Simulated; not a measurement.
# AlH3 (database structure): how the settings move a single-point run

Aim: see which settings change the result for AlH3 (database structure), by how much, and at what cost.

Computed with an electronic-structure code (reference: DFT r2SCAN, plane waves, PAW, scalar-relativistic, no spin polarisation, unless a step's input says otherwise).

**1. The system as given**

Symmetry: R-3c, No. 167, trigonal system. The conventional cell has a = 4.426 Å, b = 4.426 Å, c = 11.743 Å, α = 90.00°, β = 90.00°, γ = 120.00°. Al (site symmetry -3) is surrounded by 6 H at 1.71 Å. Around H (site symmetry 2) lie 2 Al at 1.71 Å.

As a file:

```
Al H
1.0
     2.21321    1.27780    3.91434
    -2.21321    1.27780    3.91434
     0.00000   -2.55559    3.91434
Al H
2 6
Cartesian
  0.0000 0.0000 0.0000
  0.0000 0.0000 5.8715
  0.5666 1.2778 6.8501
  -1.3899 -0.1482 6.8501
  0.8233 -1.1296 6.8501
  -0.5666 -1.2778 4.8929
  1.3899 0.1482 4.8929
  -0.8233 1.1296 4.8929
```

**2. Reference**

input.yaml reads:

```yaml
crystal:
  lattice:
    - [2.21320949, 1.27779483, 3.91433603]
    - [-2.21320949, 1.27779483, 3.91433603]
    - [0.0, -2.55558966, 3.91433603]
  atoms:
    - { symbol: Al, position: [0.0, 0.0, 0.0] }
    - { symbol: Al, position: [0.5, 0.5, 0.5] }
    - { symbol: H, position: [0.878, 0.622, 0.25] }
    - { symbol: H, position: [0.25, 0.878, 0.622] }
    - { symbol: H, position: [0.622, 0.25, 0.878] }
    - { symbol: H, position: [0.122, 0.378, 0.75] }
    - { symbol: H, position: [0.75, 0.122, 0.378] }
    - { symbol: H, position: [0.378, 0.75, 0.122] }
  symmetry: { tolerance: 0.0003 }
kpoints:
  mp_grid: { grid: [5, 5, 5], shift: [0, 0, 0] }
magnetization:
  spin_polarized: false
scf:
  occupations: { method: fermi_dirac, width: 0.0113 }
hamiltonian:
  pseudopotentials: { kind: paw }
  xc: r2scan
basis:
  ecutwfc: 500
output:
  forces: true
  stress: true
  eigenvalues: true
```

Run with:

```bash
dft run input.yaml --threads 1 --pin off --max-ram 2560MiB --backend cpu --events-out ev --progress --plain --runs-dir out
```

**3. Changed: xc_grid 1**

Changes to input.yaml since step 2:

```diff
@@ -26,2 +26,3 @@
   ecutwfc: 500
+  xc_grid: 1
 output:
```

**4. Changing settings: starting moments, spin_polarized true, xc_grid 1**

input.yaml reads:

```yaml
crystal:
  lattice:
    - [2.21320949, 1.27779483, 3.91433603]
    - [-2.21320949, 1.27779483, 3.91433603]
    - [0.0, -2.55558966, 3.91433603]
  atoms:
    - { symbol: Al, position: [0.0, 0.0, 0.0], spin: 0.2 }
    - { symbol: Al, position: [0.5, 0.5, 0.5], spin: 0.2 }
    - { symbol: H, position: [0.878, 0.622, 0.25], spin: 0.2 }
    - { symbol: H, position: [0.25, 0.878, 0.622], spin: 0.2 }
    - { symbol: H, position: [0.622, 0.25, 0.878], spin: 0.2 }
    - { symbol: H, position: [0.122, 0.378, 0.75], spin: 0.2 }
    - { symbol: H, position: [0.75, 0.122, 0.378], spin: 0.2 }
    - { symbol: H, position: [0.378, 0.75, 0.122], spin: 0.2 }
  symmetry: { tolerance: 0.0003 }
kpoints:
  mp_grid: { grid: [5, 5, 5], shift: [0, 0, 0] }
magnetization:
  spin_polarized: true
scf:
  occupations: { method: fermi_dirac, width: 0.0113 }
hamiltonian:
  pseudopotentials: { kind: paw }
  xc: r2scan
basis:
  ecutwfc: 500
  xc_grid: 1
output:
  forces: true
  stress: true
  eigenvalues: true
```

**5. Changing settings: ecutrho_ratio 9, accuracy medium**

Changes to input.yaml since step 2:

```diff
@@ -26,2 +26,3 @@
   ecutwfc: 500
+  ecutrho_ratio: 9
 output:
@@ -30 +31,2 @@
   eigenvalues: true
+accuracy: medium
```

**6. Changed: xc pbesol**

Changes to input.yaml since step 2:

```diff
@@ -23,3 +23,3 @@
   pseudopotentials: { kind: paw }
-  xc: r2scan
+  xc: pbesol
 basis:
```

What does the calculation give? Wanted: for each run, ending; energy change; pressure; gap; force.

As calculated:

```tsv
run	ending	energy change	pressure (GPa)	gap (eV)	force (eV/Å)	cycles	time
reference	converged	0	0.2	3.09	0.00	7	4.2 s
1: xc_grid 1	converged	+0.1 meV/atom	0.2	3.09	0.00	7	3.1 s
2: starting moments, spin_polarized true, xc_grid 1	converged	+0.1 meV/atom	0.2	3.09	0.00	14	10 s
3: ecutrho_ratio 9, accuracy medium	converged	0.0 meV/atom	0.2	3.09	0.00	7	7.4 s
4: xc pbesol	converged	not comparable	1.3	2.25	0.13	6	1.5 s
```

Residual by cycle in the longest SCF loop of each run; runs are numbered as in the table. The quantity is the density residual dr2, in eV.

```tsv
cycle	reference	run 1	run 2	run 3	run 4
1	0.0107	0.0106	4.1	0.0107	0.0265
2	0.00674	0.00675	1.81	0.00675	0.00349
3	0.00187	0.00186	0.00614	0.00186	9.1e-6
5	6.9e-7	6.6e-7	3.1e-4	6.2e-7	1.7e-9
6	1.9e-7	1.9e-7	1.1e-5	1.9e-7	1.5e-11
7	1.6e-8	1.8e-8	1.2e-6	1.8e-8	-
8	-	-	6.1e-7	-	-
9	-	-	1.6e-8	-	-
10	-	-	2.3e-9	-	-
12	-	-	1.3e-10	-	-
13	-	-	7.3e-11	-	-
14	-	-	2.5e-12	-	-
```

Of the converged runs whose energies compare with the reference's, «xc_grid 1» moves the energy most (+0.1 meV/atom) and «ecutrho_ratio 9, accuracy medium» least (0.0 meV/atom). The pressure spans 0.2 to 1.3 GPa over the reference and the converged variants. The gap spans 2.25 to 3.09 eV over the reference and the converged variants. Of the variants the dearest is «starting moments, spin_polarized true, xc_grid 1» (10 s), the cheapest «xc pbesol» (1.5 s), on a shared host.

These are semilocal Kohn-Sham gaps, which aren't the measured quantity. Such gaps usually fall short of the measured ones.

Cost: 5 timed runs behind this (inputs of 8 atoms) needed 1.5 to 10 s of wall time each (median 4.2 s), on one thread of Arm Neoverse V2. The machines were shared with other jobs. The program was a development build.
